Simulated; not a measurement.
**Sb2Os: response to biaxial strain in the a-b plane**

One table from this session's results is given with a row withheld; the runs are named, their logs left out.

Computed with an electronic-structure code (DFT LDA, scalar-relativistic, plane waves, PAW, unless a step's input says otherwise).

2 further runs of the same task are left out: 2 set aside as unsound or not needed.

### Starting point

The structure is orthorhombic, space group Pnnm (No. 58). Conventional cell: a = 5.918 Å, b = 6.649 Å, c = 3.188 Å, α = 90.00°, β = 90.00°, γ = 90.00°. Around Sb (site symmetry m) lie 3 Os at 2.61 to 2.64 Å and 1 Sb at 2.86 Å. Os (site symmetry 2/m) has 6 Sb at 2.61 to 2.64 Å in its first shell of neighbours.

As a file:

```cif
data_structure
_symmetry_space_group_name_H-M 'Pnnm'
_symmetry_Int_Tables_number 58
_cell_length_a 5.9180
_cell_length_b 6.6489
_cell_length_c 3.1876
_cell_angle_alpha 90.000
_cell_angle_beta 90.000
_cell_angle_gamma 90.000
_cell_volume 125.43
loop_
_atom_site_label
_atom_site_type_symbol
_atom_site_symmetry_multiplicity
_atom_site_Wyckoff_symbol
_atom_site_fract_x
_atom_site_fract_y
_atom_site_fract_z
_atom_site_occupancy
Sb1 Sb 4 g 0.18113 0.35777 0.00000 1
Os1 Os 2 a 0.00000 0.00000 0.00000 1
```

This cell was relaxed beforehand with the same method: volume 20.90 Å³/atom, gap on the mesh 0.31 eV.

The first run:

File input.yaml:

```yaml
crystal:
  lattice:
    - [5.9180101922, 0.0, 0.0]
    - [0.0, 6.6489380249, 0.0]
    - [0.0, 0.0, 3.1876213025]
  atoms:
    - { symbol: Sb, position: [0.1811254042, 0.3577749132, 0.0] }
    - { symbol: Sb, position: [0.8188745958, 0.6422250868, 0.0] }
    - { symbol: Sb, position: [0.6811254042, 0.1422250868, 0.5] }
    - { symbol: Sb, position: [0.3188745958, 0.8577749132, 0.5] }
    - { symbol: Os, position: [0.0, 0.0, 0.0] }
    - { symbol: Os, position: [0.5, 0.5, 0.5] }
basis:
  ecutwfc: 420
kpoints:
  mp_grid: { grid: [6, 6, 12] }
hamiltonian:
  xc: lda
scf:
  occupations: { method: gaussian, width: 0.02 }
output:
  forces: true
  stress: true
  eigenvalues: true
```

Started as:

```
dft run input.yaml --threads 1 --pin off --max-ram 2560MiB --backend cpu --events-out ev --progress --plain --runs-dir out
```

Among the steps run: Reference cell for the strains; Band edges over the zone; At -2.0 %; The gap over the whole zone at -2.0 %; Strain +2.0 %; Seeking the band edges at +2.0 %; Strain -4.0 %; Seeking the band edges at -4.0 %; At +4.0 %; Seeking the band edges at +4.0 %; Strain -6.0 %; Strain +6.0 %; Seeking the band edges at +6.0 %.

One table of the session follows, with a row left open; its other results are not shown here.

It belongs to the step «Energy, stress and gap against strain». Lengths are those of the vectors of the cell that was run; stresses in GPa:

| strain (%) | ΔE (meV/atom) | a (Å) | b (Å) | c (Å) |
| --- | --- | --- | --- | --- |
| -6.0 | 203.4 | 5.563 | 6.250 | 3.389 |
| -4.0 | 88.1 | 5.681 | 6.383 | 3.293 |
| -2.0 | 21.2 | 5.800 | 6.516 | 3.232 |
| +0.0 | 0.0 | 5.918 | 6.649 | 3.188 |
| +2.0 | ? | ? | ? | ? |
| +4.0 | 71.7 | 6.155 | 6.915 | 3.127 |
| +6.0 | 151.4 | 6.273 | 7.048 | 3.104 |

Estimate the missing values for strain (%) = +2.0.

Worked estimate for «ΔE (meV/atom)». A straight line through the neighbours (0.0, 0.0) and (4.0, 71.7) gives 0.0 + (71.7 − 0.0) × (2.0 − 0.0) / (4.0 − 0.0) = 35.9; a parabola fitted to 4 rows on both sides gives 19.0.

As computed: ΔE (meV/atom): 19.0; a (Å): 6.036; b (Å): 6.782; c (Å): 3.154. In «ΔE (meV/atom)» the line misses by +16.9 and the parabola by 0.0.

ΔE is over the unstrained cell. Stress in GPa, positive in compression, on the Cartesian axes of the input.

Cost: 14 timed runs behind this (inputs of 6 atoms) took 46 s to 5.7 min of wall time each (median 2.1 min), on one thread of various Arm Neoverse and Intel Xeon processors. Of these: LDA single point, 46 s; LDA cell relaxation (7 runs), 2.2 to 5.7 min each. The times give a sense of scale, and aren't a controlled comparison. The hosts were shared with other jobs. The program was a development build.
